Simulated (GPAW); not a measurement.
The system is SiC (Moissanite).

```
CELL_PARAMETERS angstrom
3.07600 0.00000 0.00000
-1.53800 2.66389 0.00000
0.00000 0.00000 5.04800
ATOMIC_POSITIONS crystal
Si 0.66667 0.33333 0.50000
Si 0.33333 0.66667 0.00000
C 0.66667 0.33333 0.88500
C 0.33333 0.66667 0.38500
```

- Program: GPAW 26.7.0
- Task: relaxation of cell and atoms
- Functional: PBE
- Dispersion: D3(BJ)
- Potentials or basis: GPAW PAW data sets (gpaw-data 1.2.1)
- Cutoff: 800 eV
- Basis: pw
- k mesh: 7 × 7 × 4
- Occupations: fermi-dirac, width 0.05 eV
- Spin: no spin polarisation

At the start: pressure 0.3 GPa; volume 10.34 Å³/atom.

**Question.** Where does the relaxation end?

**Answer.** Over 6 steps the energy falls by 9.2 meV/atom; space group P6_3mc (No. 186, to 0.05 Å).

Step by step:
```tsv
step	energy change (eV)	largest force (eV/Å)	pressure (GPa)	volume (Å³)
1	0.0000	0.7662	0.29	41.36
2	-0.0268	0.4160	0.04	41.37
3	-0.0367	0.0450	-0.06	41.38
4	-0.0368	0.0060	-0.05	41.37
5	-0.0369	0.0088	-0.04	41.37
6	-0.0370	0.0062	0.02	41.36
```

Final structure:
```
Si C
1.0
     3.07615    0.00000    0.00000
    -1.53807    2.66402    0.00000
     0.00000    0.00000    5.04737
Si C
2 2
Direct
  0.66667 0.33333 0.50457
  0.33333 0.66667 0.00457
  0.66667 0.33333 0.88043
  0.33333 0.66667 0.38043
```

Caveat: the real-space grid changes only in steps as the cell moves.

The PBE+D3(BJ) cell relaxation behind this (4 atoms in its input) took 2.5 min on one thread of Arm Neoverse N1. The host was shared, so the time is rough.
